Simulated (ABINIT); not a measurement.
# LuP (Fm-3m) in ABINIT: reference runs

How does LuP come out in PBE? The cell is run as given and disturbed.

Program: ABINIT 10.8.3 (patched build). These are calculated values, not measurements. Logs are shortened: lines on timing, memory, paths and dates and some standing lists are left out, and cuts for length are marked. The log counts tension as positive stress, the text compression.

## Step 1: The crystal as given

It takes space group Fm-3m (No. 225, cubic). The conventional cell has a = 5.524 Å, b = 5.524 Å, c = 5.524 Å, α = 90.00°, β = 90.00°, γ = 90.00°. Around Lu (site symmetry m-3m) lie 6 P at 2.76 Å. Around P (site symmetry m-3m) lie 6 Lu at 2.76 Å.

The cell comes from a database or a generator and needn't be the stable form of this composition.

## Step 2: Single point, PBE

run.abi reads:

```
# Pseudopotentials
pp_dirpath "./"
pseudos "Lu.GGA_PBE-JTH.xml, P.GGA_PBE-JTH.xml"

# Structure
structure "poscar:POSCAR"
natom 2

# Plane-wave basis
ecut 23.0
pawecutdg 45.0

# k points
kptopt 1
ngkpt 8 8 8
nshiftk 1
shiftk 0.0 0.0 0.0

# Exchange and correlation
ixc 11

# Bands and occupations
nband 19
occopt 3
tsmear 0.00183747

# SCF cycle
nstep 100
tolvrs 1.0e-9

# Output
iomode 3
prtwf 0
prtden 0
prteig 0
prtebands 0
```

POSCAR reads:

```
LuP
1.0
    0.0000000000      2.7618574834      2.7618574834
    2.7618574834      0.0000000000      2.7618574834
    2.7618574834      2.7618574834      0.0000000000
Lu P
1 1
Direct
    0.0000000000      0.0000000000      0.0000000000  Lu
    0.5000000000      0.5000000000      0.5000000000  P
```

Potentials or basis: JTH PAW PBE v2.0.

Command:

```sh
abinit run.abi > log 2>&1
```

run.abo:

```text
.Version 10.8.3 of ABINIT
 Symmetries : space group Fm -3 m (#225); Bravais cF (face-center cubic)
================================================================================
 Values of the parameters that define the memory need of the present run
     intxc =       0    ionmov =       0      iscf =      17    lmnmax =      32
     lnmax =       8     mgfft =      32  mpssoang =       4    mqgrid =    3001
     natom =       2  nloc_mem =       2    nspden =       1   nspinor =       1
    nsppol =       1      nsym =      48    n1xccc =       1    ntypat =       2
    occopt =       3   xclevel =       2
       mpw =        1514          nfft =       32768          nkpt =          29
 PAW method is used; the additional fine FFT grid is defined by:
   mgfftf=        48    nfftf =    110592
================================================================================
================================================================================

--------------------------------------------------------------------------------
------------- Echo of variables that govern the present computation ------------
--------------------------------------------------------------------------------
 -outvars: echo values of preprocessed input variables --------
            acell      1.0000000000E+00  1.0000000000E+00  1.0000000000E+00 Bohr
              amu      1.74967000E+02  3.09737620E+01
             ecut      2.30000000E+01 Hartree
              ixc          11
         kptrlatt        8    0    0      0    8    0      0    0    8
          kptrlen      5.90479897E+01
            natom           2
            nband          19
            ngfft          32      32      32
          ngfftdg          48      48      48
             nkpt          29
            nstep         100
             nsym          48
           ntypat           2
           occopt           3
        pawecutdg      4.50000000E+01 Hartree
         pawxcdev           0
           prtden           0
        prtebands           0
           prteig           0
            prtwf           0
            rprim      0.0000000000E+00  5.2191542424E+00  5.2191542424E+00
                       5.2191542424E+00  0.0000000000E+00  5.2191542424E+00
                       5.2191542424E+00  5.2191542424E+00  0.0000000000E+00
          spgroup         225
           tolvrs      1.00000000E-09
           tsmear      1.83747000E-03 Hartree
            typat      1  2
           useylm           1
           xangst      0.0000000000E+00  0.0000000000E+00  0.0000000000E+00
                       2.7618574834E+00  2.7618574834E+00  2.7618574834E+00
            xcart      0.0000000000E+00  0.0000000000E+00  0.0000000000E+00
                       5.2191542424E+00  5.2191542424E+00  5.2191542424E+00
             xred      0.0000000000E+00  0.0000000000E+00  0.0000000000E+00
                       5.0000000000E-01  5.0000000000E-01  5.0000000000E-01
            znucl       71.00000   15.00000

================================================================================

 chkinp: Checking input parameters for consistency.

================================================================================
== DATASET  1 ==================================================================

--- !DatasetInfo
iteration_state: {dtset: 1, }
dimensions: {natom: 2, nkpt: 29, mband: 19, nsppol: 1, nspinor: 1, nspden: 1, mpw: 1514, }
cutoff_energies: {ecut:  23.0, pawecutdg:  45.0, }
electrons: {nelect:   3.00000000E+01, charge:   0.00000000E+00, occopt:   3.00000000E+00, tsmear:   1.83747000E-03, }
meta: {optdriver: 0, ionmov: 0, optcell: 0, iscf: 17, paral_kgb: 0, }
...

 Exchange-correlation functional for the present dataset will be:
  GGA: Perdew-Burke-Ernzerhof functional - ixc=11
  J.P.Perdew, K.Burke, M.Ernzerhof, PRL 77, 3865 (1996)

 Real(R)+Recip(G) space primitive vectors, cartesian coordinates (Bohr,Bohr^-1):
 R(1)=  0.0000000  5.2191542  5.2191542  G(1)= -0.0958010  0.0958010  0.0958010
 R(2)=  5.2191542  0.0000000  5.2191542  G(2)=  0.0958010 -0.0958010  0.0958010
 R(3)=  5.2191542  5.2191542  0.0000000  G(3)=  0.0958010  0.0958010 -0.0958010
 Unit cell volume ucvol=  2.8433505E+02 bohr^3
 Angles (23,13,12)=  6.00000000E+01  6.00000000E+01  6.00000000E+01 degrees

 Coarse grid specifications (used for wave-functions):

 getcut: wavevector=  0.0000  0.0000  0.0000  ngfft=  32  32  32
         ecut(hartree)=     23.000   => boxcut(ratio)=   2.00819

 Fine grid specifications (used for densities):

 getcut: wavevector=  0.0000  0.0000  0.0000  ngfft=  48  48  48
         ecut(hartree)=     45.000   => boxcut(ratio)=   2.15355

--- Pseudopotential description ------------------------------------------------
- pspini: atom type   1  psp file is ./Lu.GGA_PBE-JTH.xml
 Pseudopotential format is: paw10
 basis_size (lnmax)=  8 (lmn_size= 32), orbitals=   0   0   1   1   2   2   3   3
 Spheres core radius: rc_sph= 2.50723334
 Shapefunction is SIN type: shapef(r)=[sin(pi*r/rshp)/(pi*r/rshp)]**2
 Radius for shape functions =  2.31030136
 Compensation charge density is not taken into account in XC energy/potential

- pspini: atom type   2  psp file is ./P.GGA_PBE-JTH.xml
 Pseudopotential format is: paw10
 basis_size (lnmax)=  4 (lmn_size=  8), orbitals=   0   0   1   1
 Spheres core radius: rc_sph= 1.60765221
 Shapefunction is SIN type: shapef(r)=[sin(pi*r/rshp)/(pi*r/rshp)]**2
 Radius for shape functions =  1.60765221
 Compensation charge density is not taken into account in XC energy/potential

   2.25215144E+03                                ecore*ucvol(ha*bohr**3)
--------------------------------------------------------------------------------

================================================================================

--- !BeginCycle
iteration_state: {dtset: 1, }
solver: {iscf: 17, nstep: 100, nline: 4, wfoptalg: 10, }
tolerances: {tolvrs: 1.00E-09, }
...

     iter   Etot(hartree)      deltaE(h)  residm     nres2
 ETOT  1  -280.06775907787    -2.801E+02 1.551E+01 1.026E+01
 ETOT  2  -284.46404465609    -4.396E+00 7.715E-01 1.578E+01
 ETOT  3  -284.39744281770     6.660E-02 1.266E+00 6.415E+00
 ETOT  4  -284.40979152293    -1.235E-02 1.616E-01 2.810E+00
 ETOT  5  -284.39933295828     1.046E-02 5.815E-02 4.663E-01
 ETOT  6  -284.40481749320    -5.485E-03 1.253E-01 2.106E-01
 ETOT  7  -284.40552771810    -7.102E-04 5.166E-03 3.379E-02
 ETOT  8  -284.40539554095     1.322E-04 6.281E-03 7.297E-03
 ETOT  9  -284.40550701449    -1.115E-04 1.820E-03 1.031E-02
 ETOT 10  -284.40546732034     3.969E-05 2.054E-03 5.434E-04
 ETOT 11  -284.40547582157    -8.501E-06 5.716E-04 3.296E-04
 ETOT 12  -284.40547993838    -4.117E-06 6.453E-04 1.002E-03
 ETOT 13  -284.40547467933     5.259E-06 1.284E-04 1.280E-04
 ETOT 14  -284.40547434298     3.363E-07 2.062E-04 1.478E-06
 ETOT 15  -284.40547439313    -5.015E-08 2.876E-04 4.207E-07
 ETOT 16  -284.40547439688    -3.751E-09 1.906E-04 2.238E-07
 ETOT 17  -284.40547439678     1.035E-10 3.132E-04 5.974E-08
 ETOT 18  -284.40547439711    -3.330E-10 1.845E-04 4.902E-09
 ETOT 19  -284.40547439757    -4.562E-10 1.793E-04 2.935E-09
 ETOT 20  -284.40547439766    -9.783E-11 1.328E-04 4.650E-10

 At SCF step   20       nres2   =  4.65E-10 < tolvrs=  1.00E-09 =>converged.

 Cartesian components of stress tensor (hartree/bohr^3)
  sigma(1 1)=  1.68137031E-06  sigma(3 2)=  0.00000000E+00
  sigma(2 2)=  1.68137031E-06  sigma(3 1)=  0.00000000E+00
  sigma(3 3)=  1.68137031E-06  sigma(2 1)=  0.00000000E+00

--- !ResultsGS
iteration_state: {dtset: 1, }
comment   : Summary of ground state results
lattice_vectors:
- [  0.0000000,   5.2191542,   5.2191542, ]
- [  5.2191542,   0.0000000,   5.2191542, ]
- [  5.2191542,   5.2191542,   0.0000000, ]
lattice_lengths: [   7.38100,    7.38100,    7.38100, ]
lattice_angles: [ 60.000,  60.000,  60.000, ] # degrees, (23, 13, 12)
lattice_volume:   2.8433505E+02
convergence: {deltae: -9.783E-11, res2:  4.650E-10, residm:  1.328E-04, diffor: null, }
etotal    :  -2.84405474E+02
entropy   :   0.00000000E+00
fermie    :   2.64648223E-01
cartesian_stress_tensor: # hartree/bohr^3
- [  1.68137031E-06,   0.00000000E+00,   0.00000000E+00, ]
- [  0.00000000E+00,   1.68137031E-06,   0.00000000E+00, ]
- [  0.00000000E+00,   0.00000000E+00,   1.68137031E-06, ]
pressure_GPa:  -4.9468E-02
xred      :
- [  0.0000E+00,   0.0000E+00,   0.0000E+00, Lu]
- [  5.0000E-01,   5.0000E-01,   5.0000E-01,  P]
cartesian_forces: # hartree/bohr
- [ -0.00000000E+00,  -0.00000000E+00,  -0.00000000E+00, ]
- [ -0.00000000E+00,  -0.00000000E+00,  -0.00000000E+00, ]
force_length_stats: {min:   0.00000000E+00, max:   0.00000000E+00, mean:   0.00000000E+00, }
...

 Integrated electronic density in atomic spheres:
 ------------------------------------------------
 Atom  Sphere_radius  Integrated_density
    1        2.50723         22.69994745
    2        1.60765          1.60902681

================================================================================

 ----iterations are completed or convergence reached----

 Mean square residual over all n,k,spin=   49.375E-08; max=  13.281E-05
 reduced coordinates (array xred) for    2 atoms
       0.000000000000      0.000000000000      0.000000000000
       0.500000000000      0.500000000000      0.500000000000
 rms dE/dt=  0.0000E+00; max dE/dt=  0.0000E+00; dE/dt below (all hartree)
    1       0.000000000000      0.000000000000      0.000000000000
    2       0.000000000000      0.000000000000      0.000000000000

 cartesian coordinates (angstrom) at end:
    1      0.00000000000000     0.00000000000000     0.00000000000000
    2      2.76185748340000     2.76185748340000     2.76185748340000

 cartesian forces (hartree/bohr) at end:
    1     -0.00000000000000    -0.00000000000000    -0.00000000000000
    2     -0.00000000000000    -0.00000000000000    -0.00000000000000
 frms,max,avg= 0.0000000E+00 0.0000000E+00   0.000E+00  0.000E+00  0.000E+00 h/b

 cartesian forces (eV/Angstrom) at end:
    1     -0.00000000000000    -0.00000000000000    -0.00000000000000
    2     -0.00000000000000    -0.00000000000000    -0.00000000000000
 frms,max,avg= 0.0000000E+00 0.0000000E+00   0.000E+00  0.000E+00  0.000E+00 e/A
 length scales=  1.000000000000  1.000000000000  1.000000000000 bohr
              =  0.529177210544  0.529177210544  0.529177210544 angstroms
 Fermi (or HOMO) energy (hartree) =   0.26465   Average Vxc (hartree)=  -0.38497
 Eigenvalues (hartree) for nkpt=  29  k points:
 kpt#   1, nband= 19, wtk=  0.00195, kpt=  0.0000  0.0000  0.0000 (reduced coord)
  -1.78133   -0.70165   -0.70165   -0.70165   -0.14202    0.10167    0.10167    0.10167
   0.10362    0.10561    0.10561    0.10561    0.29103    0.29103    0.29103    0.32553
   0.32553    0.32553    0.35614
      occupation numbers for kpt#   1
   2.00000    2.00000    2.00000    2.00000    2.00000    2.00000    2.00000    2.00000
   2.00000    2.00000    2.00000    2.00000    0.00000    0.00000    0.00000    0.00000
   0.00000    0.00000    0.00000
 prteigrs : prtvol=0 or 1, do not print more k-points.

--- !EnergyTerms
iteration_state     : {dtset: 1, }
comment             : Components of total free energy in Hartree
kinetic             :  1.67454130396183E+01
hartree             :  7.41216582034535E+01
xc                  : -7.86355920000854E+00
Ewald energy        : -1.55800797328078E+02
psp_core            :  7.92076627431950E+00
local_psp           : -1.77534879455212E+02
PAW spherical_terms : -4.19939887588111E+01
internal            : -2.84405387224718E+02
'-kT*entropy'       : -7.97617382437896E-05
total_energy        : -2.84405466986456E+02
total_energy_eV     : -7.73906701263706E+03
...

--- !EnergyTermsDC
iteration_state     : {dtset: 1, }
comment             : '"Double-counting" decomposition of free energy'
band_energy         : -5.43010791598153E+00
Ewald energy        : -1.55800797328078E+02
psp_core            :  7.92076627431950E+00
xc_dc               : -7.22712959886328E+01
PAW spherical_terms : -5.88239596775540E+01
internal            : -2.84405394635927E+02
'-kT*entropy'       : -7.97617382437896E-05
total_energy_dc     : -2.84405474397665E+02
total_energy_dc_eV  : -7.73906721430632E+03
...

--- !EnergyTermsWithPAWCore
iteration_state     : {dtset: 1, }
comment             : 'Components of total free energy, including PAW core contributions'
Total energy        : -1.49057252864168E+04
Total energy DC     : -1.49057252938280E+04
Total energy (eV)   : -4.05605448045172E+05
Total energy DC (eV): -4.05605448246842E+05
...

 Cartesian components of stress tensor (hartree/bohr^3)
  sigma(1 1)=  1.68137031E-06  sigma(3 2)=  0.00000000E+00
  sigma(2 2)=  1.68137031E-06  sigma(3 1)=  0.00000000E+00
  sigma(3 3)=  1.68137031E-06  sigma(2 1)=  0.00000000E+00

-Cartesian components of stress tensor (GPa)         [Pressure= -4.9468E-02 GPa]
- sigma(1 1)=  4.94676225E-02  sigma(3 2)=  0.00000000E+00
- sigma(2 2)=  4.94676225E-02  sigma(3 1)=  0.00000000E+00
- sigma(3 3)=  4.94676225E-02  sigma(2 1)=  0.00000000E+00

== END DATASET(S) ==============================================================
================================================================================

 -outvars: echo values of variables after computation  --------
            acell      1.0000000000E+00  1.0000000000E+00  1.0000000000E+00 Bohr
           etotal     -2.8440547440E+02
            fcart     -0.0000000000E+00 -0.0000000000E+00 -0.0000000000E+00
                      -0.0000000000E+00 -0.0000000000E+00 -0.0000000000E+00
            rprim      0.0000000000E+00  5.2191542424E+00  5.2191542424E+00
                       5.2191542424E+00  0.0000000000E+00  5.2191542424E+00
                       5.2191542424E+00  5.2191542424E+00  0.0000000000E+00
           strten      1.6813703136E-06  1.6813703136E-06  1.6813703136E-06
                       0.0000000000E+00  0.0000000000E+00  0.0000000000E+00
           xangst      0.0000000000E+00  0.0000000000E+00  0.0000000000E+00
                       2.7618574834E+00  2.7618574834E+00  2.7618574834E+00
             xred      0.0000000000E+00  0.0000000000E+00  0.0000000000E+00
                       5.0000000000E-01  5.0000000000E-01  5.0000000000E-01
 Calculation completed.
```

Run time: 48 s. Hardware: 1 thread of Arm Neoverse V1, shared host; peak memory 0.17 GiB.

Results:

| Quantity | Value |
| --- | --- |
| Free energy | -7739.0672 eV |
| Pressure | 0.0 GPa |
| Band gap on the k mesh | none (metal or under the smearing width) |
| Valence electrons inside the program's atomic spheres | Lu 22.70; P 1.61 |

Spin-orbit coupling is left out, which matters for the levels of Lu.

[end of part 1 of 2]
